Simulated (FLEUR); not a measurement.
Co: equation of state with LDA

The system is Co.

```
CELL_PARAMETERS angstrom
2.47200 0.00000 0.00000
-1.23600 2.14081 0.00000
0.00000 0.00000 4.02114
ATOMIC_POSITIONS crystal
Co 0.66667 0.33333 0.75000
Co 0.33333 0.66667 0.25000
```

```json
{
  "Program": "FLEUR MaX-R8.1 (later development tree)",
  "Task": "equation of state",
  "Functional": "LDA",
  "Potentials or basis": "all-electron",
  "Basis": "FLAPW",
  "Kmax": "4.69 1/bohr",
  "k mesh": "12 × 12 × 7",
  "Occupations": "fermi-dirac, width 0.05 eV",
  "Spin": "collinear spin, program default start",
  "Gmax": "14.5 1/bohr",
  "Muffin-tin radii": "Co 2.09 bohr",
  "lmax": "Co 9",
  "lnonsphr": "Co 9",
  "Local orbitals a species": "Co 5"
}
```

| Quantity | Value |
| --- | --- |
| Equilibrium volume | 9.98 Å³/atom (rough: see the caveat) |
| Bulk modulus at fixed shape and positions | 276 GPa (rough) |

Energy against volume, from the lowest point:
```csv
volume (Å³/atom),energy (meV/atom)
10.002,0.00
10.215,4.54
10.640,33.10
11.066,82.04
11.279,112.70
```

Caveat: the minimum lies near or beyond the end of the volumes run; the cell was scaled at fixed shape and fractional positions, which overstates the stiffness of a crystal with free parameters, most of all of layers and chains.
